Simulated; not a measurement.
## Li8HfO6, one structure, two calculations

Cell: a computed structure from the Materials Project (it need not be an observed phase), atoms as given.

Space group R-3:H (No. 148); a = 5.4315, c = 15.2872 Å, γ = 120.00°.

```csv
site,Wyckoff,site symmetry,x,y,z
Li1,18f,1,0.9588,0.6482,0.5451
Li4,6c,3.,0.0000,0.0000,0.6555
Hf,3a,-3.,0.0000,0.0000,0.0000
O,18f,1,0.9713,0.6492,0.4144
```

One atom of each set is listed; the run and its k-mesh use a cell of 15 atoms with edges of 5.98, 5.98, 5.98 Å.

First run. Computed with an electronic-structure code: DFT, PBE, plane waves and PAW, scalar-relativistic, 420 eV cutoff, Γ-centred 5×5×5 k-points, Fermi–Dirac smearing 0.02 eV.

```tsv
site	V_zz (10²¹ V/m²)	η
Li1	-0.13	0.13
Li4	0.081	0.00
Hf	-5.57	0.00
O	-1.04	0.69
```

Second run. The same atoms and settings, except that spin–orbit coupling is included (fully relativistic PAW files).

(1) What does the second run give?

Answers

(1) 

```csv
site,V_zz,η,change of V_zz
Li1,-0.13,0.13,0.00
Li4,0.081,0.00,0.00
Hf,-5.62,0.00,-0.05
O,-1.02,0.69,+0.02
```

The largest change of V_zz is on Hf, from -5.57 to -5.62. In per cent, |V_zz| changes by +1 on Hf, -2 on O (all sites that start above 0.5).

At this cell the principal stresses reach 5 GPa in size with PBE, which can matter for small gradients. The largest force is 0.3 eV/Å, so the atoms aren't at the calculated equilibrium and relaxing them would move these values. With these PAW files V_zz is typically within 2 to 3 % of all-electron values, but misses above 10 % occur on Li.

Run times: of two timed runs behind this (inputs of 15 atoms), the shorter needed 14 s of wall time and the longer 1.9 min, on one thread of Arm Neoverse V2. Launch command: `dft run input.yaml --threads 1 --pin off --max-ram 2560MiB --backend cpu --events-out ev --progress --plain --runs-dir out`. The hosts were shared, and the program was a development build.
